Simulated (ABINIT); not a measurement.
A run of ABINIT 10.8.3 (patched build):

Contents of run.abi:

```
ndtset 2

pp_dirpath "./"
pseudos "Zr.LDA_PW-JTH.xml, O.LDA_PW-JTH.xml"

acell 6.7956441168 6.7956441168 9.7831121472
rprim
     1.0000000000     0.0000000000     0.0000000000
     0.0000000000     1.0000000000     0.0000000000
     0.0000000000     0.0000000000     1.0000000000
ntypat 2
znucl 40 8
natom 6
typat 1 1 2 2 2 2
xred
     0.5000000000     0.5000000000     0.5000000000
     0.0000000000     0.0000000000     0.0000000000
     0.5000000000     0.0000000000     0.7970000000
     0.5000000000     0.0000000000     0.2970000000
     0.0000000000     0.5000000000     0.7030000000
     0.0000000000     0.5000000000     0.2030000000

ecut 23.0
pawecutdg 45.0

ixc 2

occopt 3
tsmear 0.00183747

nstep 100

iomode 3
prtwf 0
prteig 0
prtebands 0
enunit 1
prtden1 1

kptopt1 1
ngkpt1 7 7 5
nshiftk1 1
shiftk1 0.0 0.0 0.0
nband1 29
tolvrs1 1.0e-9

iscf2 -2
getden2 1
nband2 33
nbdbuf2 2
tolwfr2 1.0e-12
kptopt2 -7
ndivsm2 8
prteig2 1
prtvol2 -3
kptbounds2
     0.0000000000     0.0000000000     0.0000000000
     0.0000000000     0.5000000000     0.0000000000
     0.5000000000     0.5000000000     0.0000000000
     0.0000000000     0.0000000000     0.0000000000
     0.0000000000     0.0000000000     0.5000000000
     0.0000000000     0.5000000000     0.5000000000
     0.5000000000     0.5000000000     0.5000000000
     0.0000000000     0.0000000000     0.5000000000
```

Potentials or basis: JTH PAW LDA v2.0.

Command:

```bash
$ abinit run.abi > log 2>&1
```

Hardware: 1 thread of Arm Neoverse V2 (shared host).

**Question.** Estimate the wall time of this run.

**Answer.** It took 4.1 min on 1 thread of Arm Neoverse V2, on a shared host, peak memory 0.2 GiB. Counts: scf iterations 11, mpi ranks 1, k points 30, bands 29, plane waves 2396.
